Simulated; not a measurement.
# Convergence test, LiAg

Level of theory: DFT r2SCAN, scalar-relativistic, plane waves, PAW.

```
Li Ag
1.0
     3.16800    0.00000    0.00000
     0.00000    3.16800    0.00000
     0.00000    0.00000    3.16800
Li Ag
1 1
Direct
  0.00000 0.00000 0.00000
  0.50000 0.50000 0.50000
```

* plane-wave cutoff: 500 eV
* occupation rule: Gaussian smearing, 0.1 eV
* spin treatment: unpolarised

The atoms are held and the k-point mesh is swept. Energies are extrapolated to zero smearing and count from the reference run, 22×22×22. The cell isn't necessarily relaxed at this level. The meshes are Γ-centred. Pressure is positive in compression.

(1) Tried: 1×1×1, 2×2×2, 4×4×4, 6×6×6, 8×8×8, 10×10×10, 12×12×12, 14×14×14, 16×16×16, 20×20×20, 22×22×22. From which k-point mesh on does the energy per atom stay within 100, 10 and 1 meV of the reference?

Results:

(1) 4×4×4 for 100 meV, 10×10×10 for 10 meV, 16×16×16 for 1 meV. The reference itself isn't shown to be converged.

```csv
mesh,ΔE (meV/atom),P (GPa),irreducible points
1×1×1,-3467,-16.38,1
2×2×2,551,7.16,4
4×4×4,66.5,0.56,10
6×6×6,-6.68,-0.40,20
8×8×8,-12.7,-1.07,35
10×10×10,-3.15,-1.31,56
12×12×12,3.11,-1.09,84
14×14×14,2.35,-0.96,120
16×16×16,0.34,-0.95,165
20×20×20,-0.83,-1.03,286
22×22×22,0.00,-1.04,364
```

Run times: 11 timed runs behind this (r2SCAN single point; inputs of 2 atoms) needed 1.1 to 19 s of wall time each (median 3.3 s), on 2 threads (processor not recorded). The program was a development build.
